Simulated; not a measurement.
# K3Ba: do energies and stresses tell the same story?

All numbers below come from DFT PBE, scalar-relativistic, plane waves, PAW.

Plane waves to 420 eV, a k mesh through Γ of 10×10×10 on the computed 4-atom cell and Gaussian smearing (0.10 eV); no spin polarisation.

Relaxed cell: I4/mmm, a = 6.454 Å, b = 6.454 Å, c = 13.854 Å, α = 90.00°, β = 90.00°, γ = 90.00°, 4 atoms in the primitive cell. Whether it is the stable form of this composition wasn't checked.

Energies at zero smearing and pressures from the stress tensor, at volumes with shape and atoms relaxed:
```json
{"V (Å³/atom)": "63.481", "E − E(first) (meV/atom)": "0.00", "P (GPa)": "0.706"}
{"V (Å³/atom)": "65.645", "E − E(first) (meV/atom)": "-8.02", "P (GPa)": "0.491"}
{"V (Å³/atom)": "67.809", "E − E(first) (meV/atom)": "-13.35", "P (GPa)": "0.302"}
{"V (Å³/atom)": "69.973", "E − E(first) (meV/atom)": "-16.31", "P (GPa)": "0.138"}
{"V (Å³/atom)": "72.137", "E − E(first) (meV/atom)": "-17.20", "P (GPa)": "-0.006"}
{"V (Å³/atom)": "74.301", "E − E(first) (meV/atom)": "-16.27", "P (GPa)": "-0.132"}
{"V (Å³/atom)": "76.465", "E − E(first) (meV/atom)": "-13.74", "P (GPa)": "-0.243"}
{"V (Å³/atom)": "79.351", "E − E(first) (meV/atom)": "-8.22", "P (GPa)": "-0.369"}
```

Task: Check P = −dE/dV between neighbouring volumes, and get the bulk modulus from the pressures alone.

Result: With 1 eV/Å³ = 160.2 GPa:
| middle V (Å³/atom) | −ΔE/ΔV (GPa) | mean P (GPa) |
| --- | --- | --- |
| 64.563 | 0.594 | 0.598 |
| 66.727 | 0.394 | 0.397 |
| 68.891 | 0.219 | 0.220 |
| 71.055 | 0.066 | 0.066 |
| 73.219 | -0.069 | -0.069 |
| 75.383 | -0.187 | -0.188 |
| 77.908 | -0.307 | -0.306 |

The two differ by 0.004 GPa at most. The mean of two end pressures misses the average over a step by about ΔV² P″/12, up to 0.002 GPa here; with that taken off 0.002 GPa remains. Around V = 72.137 Å³/atom, the two neighbours give B = −V ΔP/ΔV = 72.137 × 0.270 / 4.328 = 4.5 GPa, against B0 = 4.5 GPa from the Birch–Murnaghan fit of the energies.

Wall time of the runs with 4 atoms in the input, where recorded: PBE fixed-volume relaxation (7 runs), 61 to 79 s each; PBE single point, 2.1 min; PBE cell relaxation, 3.5 min. They ran on one thread (processor not recorded). The times give a sense of scale, and aren't a controlled comparison. The program was a development build.
